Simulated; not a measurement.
Runs of the program on BaF2 (Frankdicksonite). Symmetry: Fm-3m, No. 225, cubic system. The conventional cell has a = 6.200 Å, b = 6.200 Å, c = 6.200 Å, α = 90.00°, β = 90.00°, γ = 90.00°. Around Ba (site symmetry m-3m) lie 8 F at 2.68 Å. Around F (site symmetry -43m) lie 4 Ba at 2.68 Å.

```tsv
task	level	spin	cell	k mesh	points for each segment of the path	gap on the mesh (eV)	pressure (GPa)	relaxed volume (Å³/atom)
band structure	RPBE	off	as given	8 × 8 × 8	14	7.13	(d)	-
band structure	PBEsol	SOC, no magnetisation	as given	6 × 6 × 6	14	6.71	-1.8	-
relaxation of cell and atoms	RPBE	off	relaxed	8 × 8 × 8	-	6.78	0.0	21.41
relaxation of cell and atoms	LDA	off	relaxed	8 × 8 × 8	-	6.76	0.0	(b)
relaxation of cell and atoms	PBEsol	off	relaxed	8 × 8 × 8	-	6.83	0.0	19.27
band structure	LDA	SOC, no magnetisation	as given	6 × 6 × 6	14	6.46	-4.6	-
band structure	LDA	off	as given	8 × 8 × 8	14	(c)	-4.6	-
band structure	PBEsol	off	as given	8 × 8 × 8	14	6.70	-1.8	-
band structure	PBE	SOC, no magnetisation	as given	6 × 6 × 6	14	6.84	(a)	-
```

Alike in all rows: potentials or basis built-in PAW; cutoff (eV) 420; smearing fermi-dirac 0.05 eV.

Task: Estimate the missing entries.

Result: (a) 1.3; (b) 18.41; (c) 6.45; (d) 4.1.

Caveats: the PAW data sets come from PBE, with cores solved anew for the run's functional, which leaves a small shift of forces and pressure (some runs); spin-orbit coupling is left out, which moves the levels of the heavy elements (some runs); the plane-wave basis is chosen anew once the cell has moved, so the energies of steps on either side of that aren't comparable (some runs).

A k mesh can miss the band edges, and rows without SOC leave out spin-orbit coupling on Ba.

Cost: 9 timed runs behind this (inputs of 3 atoms) took 2.8 to 33 s of wall time each (median 6.9 s), on 2 threads of Arm Neoverse V1. Of these: LDA band structure, 2.8 s; PBEsol band structure, 3 s; PBEsol cell relaxation, 6.5 s; RPBE cell relaxation, 7.5 s; PBE band structure with spin-orbit coupling, 31 s; LDA band structure with spin-orbit coupling, 33 s. This isn't a like-for-like benchmark. The hosts were shared, so the times are rough. The program was a development build.
